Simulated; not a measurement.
Write the native input for the program that does the following.

| Property | Result |
| --- | --- |
| Task | single point |
| Functional | PBE |
| Potentials or basis | built-in PAW |
| Cutoff | 420 eV (not typed: the program's choice for these potentials) |
| k mesh | 6 × 9 × 6 |
| Occupations | gaussian, width 0.021 eV |
| Spin | no spin polarisation |

TiAu:

```
Au Ti
1.0
     4.61507    0.00000    0.00000
     0.00000    2.95519    0.00000
     0.00000    0.00000    4.94751
Au Ti
2 2
Direct
  0.75000 0.50000 0.67589
  0.25000 0.50000 0.32411
  0.75000 0.00000 0.17981
  0.25000 0.00000 0.82019
```

The cell is a database's computed one.

One way to write it, as run:

input.yaml

```yaml
crystal:
  lattice:
    - [4.61507137, 0.0, 0.0]
    - [0.0, 2.9551944, 0.0]
    - [0.0, 0.0, 4.947513]
  atoms:
    - { symbol: Au, position: [0.75, 0.5, 0.67588952] }
    - { symbol: Au, position: [0.25, 0.5, 0.32411048] }
    - { symbol: Ti, position: [0.75, 0.0, 0.17980949] }
    - { symbol: Ti, position: [0.25, 0.0, 0.82019051] }
hamiltonian:
  xc: pbe
  pseudopotentials: { kind: paw }
kpoints:
  mp_grid: { grid: [6, 9, 6] }
scf:
  occupations: { method: gaussian, width: 0.021 }
output:
  forces: true
  stress: true
  eigenvalues: true
```

Potentials or basis: built-in PAW.

The run is started by

```bash
$ dft run input.yaml --threads 2 --pin off --max-ram 5632MiB --backend cpu --events-out ev --progress --plain --runs-dir out
```

It gave:

| Property | Result |
| --- | --- |
| Pressure | 0.6 GPa |
| Largest force | 0.285 eV/Å |
| Band gap on the k mesh | none (metal or under the smearing width) |

Wall time 2.5 s on 2 threads of Intel(R) Xeon(R) Platinum 8488C (Sapphire Rapids), on a shared host, peak memory 0.51 GiB.
